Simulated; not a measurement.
# NbRh: computed properties

All numbers below come from an electronic-structure code, DFT PBE, scalar-relativistic, plane waves, PAW.

Plane waves to 420 eV, a k mesh through Γ of 14×14×12 on the computed 2-atom cell and Gaussian smearing (0.10 eV); no spin polarisation.

The structure is relaxed at this level of theory with its symmetry kept. Whether it is the stable form of this composition wasn't checked.

Space group P4/mmm (No. 123). a = 2.863 Å, b = 2.863 Å, c = 3.874 Å, α = 90.00°, β = 90.00°, γ = 90.00°
```
atom site symmetry x y z
  Nb    1a     4/mmm  0.0000  0.0000  0.0000
  Rh    1d     4/mmm  0.5000  0.5000  0.5000
```

(1) Formation energy from the elements' standard states (uncorrected)?

(2) Density of states at the Fermi level?

(3) Löwdin character within 0.5 eV of the Fermi level?

(4) Bader charges (e)?

Results:

(1) -0.421 eV/atom.

(2) 1.69 states/eV per cell.

(3) Nb 4d 62 %, Rh 4d 27 %, unprojected 4 %.

(4) Nb (1 in the cell) 0.96, Rh (1 in the cell) -0.96.

Cost: 3 timed runs behind this took 2.7 to 37 s of wall time each, on 1 to 4 threads of Arm Neoverse V1 (where recorded). Among them: PBE single point, 37 s on one thread. Some hosts were shared with other jobs. The program was a development build.
